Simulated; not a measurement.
**ReB2 under strain**

Method: DFT r2SCAN, scalar-relativistic, plane waves, PAW. Run with 500 eV cutoff, 12×12×6 k-mesh, Gaussian smearing of 0.10 eV, no spin polarisation.

Reference structure (relaxed):

```
Re B
1.0
     2.90188    0.00000    0.00000
    -1.45094    2.51310    0.00000
     0.00000    0.00000    7.46424
Re B
2 4
Direct
  0.33333 0.66667 0.25000
  0.66667 0.33333 0.75000
  0.33333 0.66667 0.54791
  0.66667 0.33333 0.04791
  0.33333 0.66667 0.95209
  0.66667 0.33333 0.45209
```

Deformation: c alone is stretched, the rest of the cell is held and the atoms relax, all within the symmetry that the strain leaves. Energies are extrapolated to zero smearing.

Spin–orbit coupling is left out, which can shift energies with elements as heavy as these.

(1) Give the structure at +3.0 %.

Answers

(1)
```
Re B
1.0
     2.90188    0.00000    0.00000
    -1.45094    2.51310    0.00000
     0.00000    0.00000    7.68817
Re B
2 4
Direct
  0.33333 0.66667 0.25000
  0.66667 0.33333 0.75000
  0.33333 0.66667 0.54725
  0.66667 0.33333 0.04725
  0.33333 0.66667 0.95275
  0.66667 0.33333 0.45275
```
Space group P6_3/mmc (194), 25.6 meV/atom over the relaxed crystal.

Wall times with 6 atoms in the input, where recorded: r2SCAN single point, 11 s on one thread of Intel Xeon Platinum 8259CL (Skylake/Cascade Lake); r2SCAN relaxation (6 runs), 67 to 74 s each on one thread of Arm Neoverse N1. The times give a sense of scale, and aren't a controlled comparison. The hosts were shared, so the times are rough. The program was a development build.
